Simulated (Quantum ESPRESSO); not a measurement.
**LaS under changes of volume**

One of the cells (25.077 Å³/atom); the others are scaled copies at fixed shape and fractional positions:

```xyz
2
Lattice="0.0000 2.9270 2.9270 2.9270 0.0000 2.9270 2.9270 2.9270 0.0000" Properties=species:S:1:pos:R:3 pbc="T T T"
La    0.0000    0.0000    0.0000
S     2.9270    2.9270    2.9270
```

- Program: Quantum ESPRESSO 7.5
- Functional: PBEsol
- Potentials or basis: GBRV 1.5 PBEsol
- Cutoff: 612 eV
- Density cutoff: 4898 eV
- k mesh: 8 × 8 × 8
- Occupations: fermi-dirac, width 0.05 eV
- Spin: no spin polarisation

```csv
volume (Å³/atom),energy over the lowest point (meV/atom),pressure (GPa)
23.572,9.95,3.7
24.074,1.81,1.6
24.575,0.00,-0.4
25.077,3.84,-2.1
25.578,12.72,-3.6
26.080,26.11,-4.9
26.581,?,?
```

Task: What does the run at 26.581 Å³/atom give?

Result: Energy over the lowest point 43.52 meV/atom; pressure -6.1 GPa.

Worked out: A Birch-Murnaghan fit of order 3 (a polynomial in V^(-2/3)) to the other rows has its minimum at 24.48 Å³/atom with B0 = V·E''(V) = 90 GPa and B' = 4.5. It gives 43.50 meV/atom at 26.581 Å³/atom, against the run's 43.52, and -dE/dV = -6.2 GPa, against -6.1.

Energies are extrapolated to zero smearing.

Cost: 7 timed runs behind this (PBEsol single point; inputs of 2 atoms) needed 23 to 37 s of wall time each (median 26 s), on 2 MPI ranks of Arm Neoverse V2. Launch command: `OMP_NUM_THREADS=1 mpirun -n 2 pw.x -nk 2 -in pw.in > pw.out`. The hosts were shared, so the times are rough.
